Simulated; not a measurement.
Runs of the program on EuS. The structure is cubic, space group Fm-3m (No. 225). The conventional cell has a = 5.957 Å, b = 5.957 Å, c = 5.957 Å, α = 90.00°, β = 90.00°, γ = 90.00°. Around Eu (site symmetry m-3m) lie 6 S at 2.98 Å. S (site symmetry m-3m) has 6 Eu at 2.98 Å as nearest neighbours.

```csv
task,level,cell,points for each segment of the path,gap on the mesh (eV),pressure (GPa),moment (μB),relaxed volume (Å³/atom)
band structure,BLYP,as given,14,none,0.7,6.98,-
relaxation of cell and atoms,revPBE,relaxed,-,-,0.0,6.99,25.95
relaxation of cell and atoms,BLYP,relaxed,-,-,0.0,6.98,(b)
band structure,revPBE,as given,14,none,(a),6.99,-
relaxation of cell and atoms,RPBE,relaxed,-,none,0.0,6.99,26.27
```

Alike in all rows: potentials or basis built-in PAW; spin collinear, ferromagnetic start; k mesh 8 × 8 × 8; cutoff (eV) 420; smearing fermi-dirac 0.05 eV.

Fill in the values left out.

(a) -0.8; (b) 26.82.

Caveats: spin-orbit coupling is left out, which moves the levels of the heavy elements; a cell with one magnetic atom can't hold antiferromagnetic order, which such compounds often take; without U or exact exchange the f levels are misplaced, which can close gaps and shift moments and volumes; the PAW data sets come from PBE, with cores solved anew for the run's functional, which leaves a small shift of forces and pressure; the plane-wave basis is chosen anew once the cell has moved, so the energies of steps on either side of that aren't comparable (some runs).

A k mesh can miss the band edges, and the runs leave out spin-orbit coupling on Eu.

A gap of «none» marks a metal or a gap under the smearing width.

Wall-clock times with 2 atoms in the input: revPBE band structure, 4.4 s; BLYP band structure, 4.6 s; BLYP cell relaxation, 5.2 s; RPBE cell relaxation, 6.2 s; revPBE cell relaxation, 6.5 s. They ran on 2 threads of Intel Xeon Platinum 8488C (Sapphire Rapids). Launch command: `dft run input.yaml --threads 2 --pin off --max-ram 5632MiB --backend cpu --events-out ev --progress --plain --runs-dir out`. Each time covers all that its run computed. The hosts were shared with other jobs. The program was a development build.
